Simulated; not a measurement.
Crystal: CuS.

```
Cu S
1.0
     0.00000    2.43990    2.43990
     2.43990    0.00000    2.43990
     2.43990    2.43990    0.00000
Cu S
1 1
Direct
  0.00000 0.00000 0.00000
  0.50000 0.50000 0.50000
```

Measurements of this composition are mostly on another form, of space group No. 194.

- Program: an electronic-structure code
- Task: relaxation of cell and atoms
- Functional: LDA
- Dispersion: D3(BJ)
- Potentials or basis: all-electron LAPW, scalar-relativistic
- Basis error allowed: 0.001 eV/atom
- k mesh: 9 × 9 × 9
- Occupations: gaussian, width 0.01 eV
- Spin: no spin polarisation
- Hubbard terms: Cu d U = 4.5 eV

At the start: volume 14.53 Å³/atom.

Q: Where does the relaxation end?

A: Over 5 steps the energy falls by 63.0 meV/atom and the volume is 13.04 Å³/atom (-10.2 %); space group Fm-3m (No. 225, to 0.05 Å).

Step by step:
| step | energy change (eV) | largest force (eV/Å) | volume (Å³) |
| --- | --- | --- | --- |
| 1 | 0.0000 | 0.0000 | 29.05 |
| 2 | -0.1060 | 0.0000 | 27.19 |
| 3 | -0.1249 | 0.0000 | 25.83 |
| 4 | -0.1260 | 0.0000 | 26.08 |
| 5 | -0.1260 | 0.0000 | 26.08 |

Final structure:
```
CELL_PARAMETERS angstrom
0.00000 2.35376 2.35376
2.35376 0.00000 2.35376
2.35376 2.35376 0.00000
ATOMIC_POSITIONS crystal
Cu 0.00000 0.00000 0.00000
S 0.50000 0.50000 0.50000
```

Caveat: U is the effective U less J, on atomic orbitals that reach past the spheres; the run has no spin polarisation; U without spin polarisation on a metal has little footing; pairwise dispersion overbinds metals, which lowers pressure and volume; the dispersion damping was fitted for another functional or another form of the correction.

The LDA+D3(BJ)+U cell relaxation behind this (2 atoms in its input) took 30 s of wall time on one thread of Arm Neoverse V1, with a peak memory of 0.31 GiB. The command was `dft run input.yaml --threads 1 --pin off --max-ram 3072MiB --backend cpu --events-out ev --progress --plain --runs-dir out`. The host was shared, so the time is rough. The program was a development build.
